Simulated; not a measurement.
# Se: the effect of functional

Crystal: Se.

```
CELL_PARAMETERS angstrom
4.36620 0.00000 0.00000
-2.18310 3.78124 0.00000
0.00000 0.00000 4.95360
ATOMIC_POSITIONS crystal
Se 0.77460 0.77460 0.00000
Se 0.00000 0.22540 0.66667
Se 0.22540 0.00000 0.33333
```

Alike in all runs:

```yaml
Program: an electronic-structure code
Task: band structure
Potentials_or_basis: all-electron LAPW, scalar-relativistic
Cutoff: 299 eV (chosen from the basis error)
Basis_error_allowed: 0.002 eV/atom
k_mesh: 7 × 7 × 6
Occupations: fermi-dirac, width 0.05 eV
Spin: no spin polarisation
```

| functional | gap on the mesh (eV) | pressure (GPa) | largest force (eV/Å) |
| --- | --- | --- | --- |
| PBEsol | ? | ? | ? |
| LDA | 1.10 | -1.3 | 0.21 |
| r2SCAN | 1.47 | 1.4 | 0.06 |

Question: What does the run with functional PBEsol give?

Answer: gap on the mesh 1.14 eV; pressure 0.2 GPa; largest force 0.28 eV/Å.

Caveats: the mesh misses the band edges, which the band path finds closer together.

Runs at the PBE level aren't shown here.

Wall time of the runs with 3 atoms in the input: LDA band structure, 38 s; PBEsol band structure, 39 s; r2SCAN band structure, 43 s. They ran on 2 threads of Arm Neoverse V1. Each time covers all that its run computed. The hosts were shared, and the program was a development build.
